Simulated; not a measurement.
Run this with the DFT code, driven from Python and show what comes out.

`lain_hull.py`:
```python
"""Stability of La-In compounds against each other, after relaxing atoms and volume at fixed cell shape."""

from collections import Counter
import warnings

import dft as az
import numpy as np
from tabulate import tabulate

FUNCTIONAL = "pbesol"
VDW = "d3bjatm"
SCF_TOL = 1e-06
CUTOFF_EV = 460
K_SPACING = 0.3
FILLING = "fermi_dirac"
SMEARING_WIDTH = 0.1

PHASES = {
    "LaIn Pm-3m": (
        [(3.95407724, 0.0, 0.0), (0.0, 3.95407724, 0.0), (0.0, 0.0, 3.95407724)],
        [
            ("La", (0.5, 0.5, 0.5)),
            ("In", (0.0, 0.0, 0.0)),
        ],
    ),
    "La3In Pm-3m": (
        [(5.11, 0.0, 0.0), (0.0, 5.11, 0.0), (0.0, 0.0, 5.11)],
        [
            ("La", (0.0, 0.5, 0.5)),
            ("La", (0.5, 0.0, 0.5)),
            ("La", (0.5, 0.5, 0.0)),
            ("In", (0.0, 0.0, 0.0)),
        ],
    ),
    "La": (
        [(3.77, 0.0, 0.0), (-1.885, 3.26491577, 0.0), (0.0, 0.0, 12.159)],
        [
            ("La", (0.0, 0.0, 0.0)),
            ("La", (0.0, 0.0, 0.5)),
            ("La", (1 / 3, 2 / 3, 0.75)),
            ("La", (2 / 3, 1 / 3, 0.25)),
        ],
    ),
    "In": (
        [(-1.62547, 1.62547, 2.4737), (1.62547, -1.62547, 2.4737), (1.62547, 1.62547, -2.4737)],
        [
            ("In", (0.0, 0.0, 0.0)),
        ],
    ),
}


def build(vectors, sites):
    crystal = az.Crystal(lattice=az.Lattice.of(vectors))
    for symbol, position in sites:
        crystal = crystal.atom(symbol, position)
    return crystal


def run_phase(name, crystal):
    calc = (
        crystal.calculation()
        .eigensolver("davidson")
        .functional(FUNCTIONAL, dispersion=VDW)
        .accuracy("medium")
        .scf(tolerance=SCF_TOL)
        .basis(CUTOFF_EV)
        .kpoints(spacing=K_SPACING)
        .occupations(FILLING, width=SMEARING_WIDTH)
    )
    calc = calc.relax(force_tolerance=0.03, fix_cell=["shape"])
    return calc.run(threads=1)


def counts(outcome):
    return Counter(site.symbol for site in outcome.lattice.sites)

def formation_energy(outcome, mu):
    n = counts(outcome)
    return (outcome.report["energy_sigma0_ev"] - sum(k * mu[element] for element, k in n.items())) / sum(n.values())

warnings.simplefilter("ignore", az.DeckWarning)

phases = {name: build(*cell) for name, cell in PHASES.items()}

done = {name: run_phase(name, crystal) for name, crystal in phases.items()}

# energy of one atom in its reference phase
references = {"La": "La", "In": "In"}
mu = {element: done[name].report["energy_sigma0_ev"] / len(done[name].lattice.sites) for element, name in references.items()}
points = sorted((counts(o)["In"] / len(o.lattice.sites), formation_energy(o, mu), name) for name, o in done.items())

# lower hull by a monotone chain
hull = []
for x, e, _ in points:
    while len(hull) > 1 and (hull[-1][0] - hull[-2][0]) * (e - hull[-2][1]) - (hull[-1][1] - hull[-2][1]) * (x - hull[-2][0]) <= 0:
        hull.pop()
    hull.append((x, e))
rows = [(name, x, e, e - np.interp(x, *zip(*hull))) for x, e, name in points]
print(tabulate(rows, headers=["phase", "x(In)", "E_form (eV/atom)", "above hull (eV/atom)"], floatfmt=".4f", tablefmt="plain"))
print("on the hull of these phases:", ", ".join(row[0] for row in rows if row[3] < 1e-6))
```

Running `python lain_hull.py` prints:
```text
phase          x(In)    E_form (eV/atom)    above hull (eV/atom)
La            0.0000              0.0000                  0.0000
La3In Pm-3m   0.2500             -0.3312                  0.0000
LaIn Pm-3m    0.5000             -0.5065                  0.0000
In            1.0000              0.0000                  0.0000
on the hull of these phases: La, La3In Pm-3m, LaIn Pm-3m, In
```

Reading the output:
- These settings explore the input space; cutoff and mesh may be short of convergence.
- Dispersion corrections can be off by several per cent in the lattices of metals, and by several GPa in the pressure at a fixed cell.
- For the metals among these phases the mesh is modest: differences between phases can be off by up to 40 meV an atom.
- The program warned that this SCF threshold is loose for forces or stresses.
- Atoms and volume are relaxed with the cell's shape held, which in cells of lower than cubic symmetry can hide stresses and shift volumes.
- The cells come from databases of deposited and of computed structures, and not all need be stable phases.
- Differences under about 40 meV an atom lie within the error of mesh and functional, so such verdicts may flip; only the cells listed enter the hull.
- The script silences the warnings on its input, which a real study should read.
- Finished in 36 s on 1 thread of Intel(R) Xeon(R) 6975P-C (Granite Rapids), on a shared host, peak memory 0.55 GiB.

(Lines on the test bed's own set-up are left out of the output.)
